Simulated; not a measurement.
# VSe2 (P-3m1): relaxation of cell and atoms with PBEsol+D4

Aim: the relaxation of cell and atoms of VSe2 with PBEsol+D4.

All numbers are computed with an electronic-structure code; they aren't measurements. Logs are shortened: lines on timing, memory, paths and dates and some standing lists are left out, and cuts for length are marked.

**1. The crystal as given**

The structure is trigonal, space group P-3m1 (No. 164). The conventional cell has a = 3.355 Å, b = 3.355 Å, c = 6.134 Å, α = 90.00°, β = 90.00°, γ = 120.00°. Around Se (site symmetry 3m) lie 3 V at 2.47 Å. V (site symmetry -3m) has 6 Se at 2.47 Å as nearest neighbours.

**2. Relaxation of cell and atoms, PBEsol+D4, collinear spin, ferromagnetic start**

Contents of input.yaml:

```yaml
crystal:
  lattice:
    - [3.355, 0.0, 0.0]
    - [-1.6775, 2.9055152297, 0.0]
    - [0.0, 0.0, 6.134]
  atoms:
    - { symbol: Se, position: [0.6666666667, 0.3333333333, 0.75] }
    - { symbol: Se, position: [0.3333333333, 0.6666666667, 0.25] }
    - { symbol: V, position: [0.0, 0.0, 0.0], spin: 2.0 }
hamiltonian:
  xc: pbesol
  pseudopotentials: { kind: paw }
  dispersion: d4
magnetization:
  spin_polarized: true
kpoints:
  mp_grid: { grid: [9, 9, 5] }
scf:
  occupations: { method: fermi_dirac, width: 0.05 }
output:
  forces: true
  stress: true
relax:
  f_tol: 0.01
  max_steps: 40
  cell: { stress_tol: 0.05 }
```

Potentials or basis: built-in PAW.

Started as:

```sh
dft run input.yaml --threads 2 --pin off --max-ram 5632MiB --backend cpu --events-out ev --progress --plain --runs-dir out
```

The log of the run:

```text
Warning: RAYON_NUM_THREADS=2 ignored (pool sized by the plan → 2); use --threads N
Engine: dft, x86_64-unknown-linux-gnu
Pseudopotentials: kind: paw
Pseudopotential: Se, paw, valence charge 16, recommended cutoff 420 eV (normal), Se.paw
Pseudopotential: V, paw, valence charge 13, recommended cutoff 420 eV (normal), V.paw
Functional definition: PBEsol
  exchange = pbesol_x
  correlation = pbesol_c
Crystal: 3 atoms, lattice volume = 59.794 Å³
Basis set: ecut = 420 eV, 1185 PW (Γ), exchange–correlation on 48×48×90 points (8 copies of the dense FFT grid, shifted against one another)
Bands: 29, of which v1, the nominal top of the filled ones, is band 23 counted from 1 (22 counted from 0)
Symmetry: 12 space group operations
Space group: P-3m1 (ITA 164), of the structure as read, at distance tolerance 3.9e-5 Å
Magnetic group: BNS 164.85 (UNI 1315), of the structure as read, at distance tolerance 3.9e-5 Å
k-points: 50 of 405
Non-local potential: Se, projectors of the file, l = 0: 2, l = 1: 2, l = 2: 3, l = 3: 1
Non-local potential: V, projectors of the file, l = 0: 3, l = 1: 2, l = 2: 3, l = 3: 1
PAW form: soft (Blöchl's): semilocal exchange-correlation on the pseudo side does not see the compensation charge
PAW frozen core: Se, regenerated for the run's functional, and the local potential with it (the file was generated under x = pbe(κ = 0.804, μ = 0.2195149727645171), c = pbe(β = 0.06672455060314922))
PAW frozen core: V, regenerated for the run's functional, and the local potential with it (the file was generated under x = pbe(κ = 0.804, μ = 0.2195149727645171), c = pbe(β = 0.06672455060314922))
PAW one-centre angular grid: Se, 590 points (default); XC on 64 Gauss nodes
PAW one-centre angular grid: V, 590 points (default); XC on 64 Gauss nodes
Initial density: superposition of atomic densities (chi_scale 0.1, normalization cell, long waves kept (reshape's long-wave potential 0.07 eV rms))
Starting moments: Σ|m| = 2 μB on 1 of 3 sites
Initial wavefunctions: pseudopotential atomic-orbital guess
Functional: x = pbesol(κ = 0.804, μ = 0.12345679012345678), c = pbesol(β = 0.046)
SCF iter   1: F=—  HF=-13736.703705 eV  |F-HF|=—  |Δ(HF+E_count)|=         —  Δρ=3.45e-2 (↑2.33e-2 ↓3.45e-2)  dr2=5.90e0  dr2_m=1.27e-1  M=1.237 μB ∫|m|=1.865 μB  β_m=0.30  ethr=3.10e-3  ⟨swp⟩=5.8  Hψ=10743  notcnv=0
Mixer restart at iter 1: flushing history
preconditioner: auto → Kerker (q_TF=auto, 2.602 Å⁻¹)  [metal: Δε(μ)=0.069 eV  Ē_g=8.864 eV  σ=0.050 eV  W_gap=0.31  n_scr=22 (ndim 8)  ℏωp=19.8 eV  f_vac=0.018  D(μ)=1.59/eV (n_scr^D=10)]
spin=Collinear: Kerker preconditioning applied to the charge; magnetization (m = ρ↑ − ρ↓) channel mixes plain (no charge-response kernel on spin).
SCF iter   2: F=—  HF=-13736.917676 eV  |F-HF|=—  |Δ(HF+E_count)|=   2.14e-1  Δρ=2.80e-2 (↑1.89e-2 ↓2.80e-2)  dr2=4.35e0  dr2_m=8.83e-2  M=1.193 μB ∫|m|=1.819 μB  β_m=0.50  ethr=3.10e-3  ⟨swp⟩=2.0  Hψ=4193  notcnv=0  defer=97
SCF iter   3: F=—  HF=-13736.463998 eV  |F-HF|=—  |Δ(HF+E_count)|=   4.54e-1  Δρ=1.17e-2 (↑1.17e-2 ↓8.16e-3)  dr2=4.85e-1  dr2_m=2.87e-2  M=0.950 μB ∫|m|=1.553 μB  β_m=0.69  ethr=3.10e-3  ⟨swp⟩=3.0  Hψ=4451  notcnv=0  defer=96
SCF iter   4: F=—  HF=-13736.469154 eV  |F-HF|=—  |Δ(HF+E_count)|=   5.16e-3  Δρ=9.15e-3 (↑9.15e-3 ↓3.35e-3)  dr2=1.06e-1  dr2_m=1.04e-2  M=0.840 μB ∫|m|=1.328 μB  β_m=0.85  ethr=1.08e-3  ⟨swp⟩=2.3  Hψ=4609  notcnv=0  defer=84
SCF iter   5: F=—  HF=-13736.518361 eV  |F-HF|=—  |Δ(HF+E_count)|=         —  Δρ=1.05e-2 (↑6.49e-3 ↓1.05e-2)  dr2=3.53e-2  dr2_m=3.78e-2  M=0.702 μB ∫|m|=0.974 μB  β_m=0.85  ethr=2.36e-4  ⟨swp⟩=3.5  Hψ=6233  notcnv=0  defer=84
Mixer restart at iter 5: flushing history
[... 121 lines left out ...]
SCF 6 converged in 12 iterations: F = -13736.602274 eV  dr2 = 9.16e-12
relax step   6: F+E_penalty+E_count = -13736.60227401 eV  Δ(F+E_penalty+E_count) = +9.110e-4 eV  max|allowed force component| = 4.576e-3 eV/Å  Δτ_max = 0.0000 Å  P = +0.013 GPa  Ω = 54.320 Å³  stress off target by 4.66e-2 GPa  SCF on the basis re-selected at this cell (its energy is not comparable with the rows above)  (12 SCF iters)
basis re-selected at this cell: Δ(F+E_penalty+E_count) = +9.110e-4 eV, ΔP = -0.001 GPa vs the last step (what re-selecting the basis moved, of the pressure what is left beyond the Pulay correction that the steps carried, after the strain that the cell walked since its last selection, with what the two solves' SCF thresholds leave and, on support functions, any second-order correction that the steps lacked; it is no measure of the basis error at this ecutwfc). The dense FFT grid was sized anew with the basis: this SCF ran on 24×24×40 points, the steps before it on 24×24×45, so part of this shift can come from that change (see relax.cell in the input reference). This SCF's stress stands 4.66e-2 GPa from its target on what of the cell is left free (relax.cell.stress_tol is 5.00e-2 GPa) and its largest allowed force component is 4.58e-3 eV/Å (relax.f_tol is 1.00e-2 eV/Å): within both
SCF converged after 12 iterations
Magnetization: -0.0000 μB (22.5000 up, 22.5000 down)
Absolute magnetization: 0.0000 μB (∫|ρ↑−ρ↓|, with the PAW one-centre terms)
Spin contamination: 0.0000 ħ² per cell (⟨S²⟩ above its minimum at these occupations)
Per-site moments (μB) at R_I (Å): [(3.0943264723100605e-8, 1.0096900876323016), (3.094326430256102e-8, 1.009690087632302), (-1.059283455025229e-6, 1.0096900876323016)]
Free energy (F): -13736.602274 eV
Harris-Foulkes:  -13736.602274 eV  (|F-HF|=3.64e-12)
Internal energy: -13736.581815 eV  (E = F + TS)
E sigma→0 (E₀):  -13736.592044 eV
Entropy (-TS):   -0.020459 eV (-6.820 meV/atom)
Fermi energy:    12.386522 eV
--- Per-component energies (eV) ---
  E_band       = -852.643747
  E_kinetic    = 576.152680
  E_local      = -5549.646775  (includes V_loc(G=0)·N_el)
  E_nonlocal   = -1228.899916
  E_hartree    = 2737.609644
  E_xc         = -337.910796
  E_vxc        = -363.385452  (∫ρ·V_xc dr)
  E_paw        = -4822.268338  (= ΣΔE_a)
  E_vpaw       = 237.917238  (= ΣTr[D̂ρ^β])
  E_aug_tail   = -0.000899  (compensation charges beyond the density's cutoff)
  E_ewald      = -5113.054017
  E_disp       = -0.729980  (pairwise vdW)
  E_core_change = 2.166580  (= ΣΔE_core)
  E_smearing   = -0.020459  (= −TS)
  E_closure    = -0.000000  (closes the sum)
  Σ components = -13736.602274   (vs F -13736.602274, Δ=0.00e0)
--- Forces (eV/Å), atoms counted from 1 ---
  atom   1  Se    -0.00000000     0.00000000     0.00457596
  atom   2  Se     0.00000000    -0.00000000    -0.00457596
  atom   3  V      0.00000000     0.00000000     0.00000000
  max |Σ_I F_I| component: 1.16e-18 eV/Å
--- Stress (GPa, compression-positive) ---
        0.042962      -0.000000       0.000000
       -0.000000       0.042962      -0.000000
       -0.000000      -0.000000      -0.046552
  P = ⅓ Tr σ = 0.0131 GPa (0.131 kbar)
--- Relaxed structure (5 steps of the walk, 5 accepted, 1 SCFs on fresh bases) ---
  F+E_penalty+E_count = -13736.60227401 eV   max|allowed force component| = 4.576e-3 eV/Å   (the final SCF, on the basis selected at the relaxed cell)
  cell:  # Å, volume = 54.3196 Å³
    - [3.2547203851967583, 7.601005107728034e-33, 3.5801835652342186e-33]
    - [-1.6273601925983792, 2.818670535795466, -6.946784793900488e-18]
    - [1.8126572408777818e-33, -1.4665756176472992e-17, 5.921050654532939]
  atoms:
    - { symbol: Se, position: [0.6666666666666667, 0.33333333333333337, 0.7350902060328482] }
    - { symbol: Se, position: [0.33333333333333337, 0.6666666666666667, 0.26490979396715186] }
    - { symbol: V, position: [1.0689900086549197e-33, 1.1047552626246574e-34, -1.5082912518002888e-18] }
```

Wall time 32 s (2 threads of Intel Xeon Platinum 8488C (Sapphire Rapids), shared host); peak memory 0.53 GiB.

What came out:

- Free energy: -13736.6023 eV
- Relaxed volume: 18.11 Å³/atom
- Relaxed cell: a = 3.255 Å, b = 3.255 Å, c = 5.921 Å, α = 90.00°, β = 90.00°, γ = 120.00°
- Space group after relaxing (to 0.05 Å): P-3m1 (No. 164)
- Energy gained by relaxing: 26.3 meV/atom
- Ionic steps: 6
- Pressure after relaxing: 0.0 GPa
- Largest force after relaxing: 0.005 eV/Å
- Net moment: 0.00 μB per cell
- Absolute moment: 0.00 μB per cell

Forces in eV/Å, atoms in the order of the input:
```
Se   0.000  0.000  0.005
Se   0.000  0.000 -0.005
V    0.000  0.000  0.000
```

The path:
```tsv
step	energy change (eV)	largest force (eV/Å)	volume (Å³)
1	0.0000	0.1388	59.79
2	-0.0240	0.6455	52.31
3	-0.0758	0.0544	55.50
4	-0.0795	0.0088	54.63
5	-0.0799	0.0048	54.32
6	-0.0790	0.0046	54.32
```

Final structure:
```xyz
3
Lattice="3.2547 0.0000 0.0000 -1.6274 2.8187 0.0000 0.0000 0.0000 5.9211" Properties=species:S:1:pos:R:3 pbc="T T T"
Se    1.6274    0.9396    4.3525
Se    0.0000    1.8791    1.5685
V     0.0000    0.0000    0.0000
```

Caveat: the plane-wave basis is chosen anew once the cell has moved, so the energies of steps on either side of that aren't comparable; the PAW data sets come from PBE, with cores solved anew for the run's functional, which leaves a small shift of forces and pressure; the starting moments weren't kept.
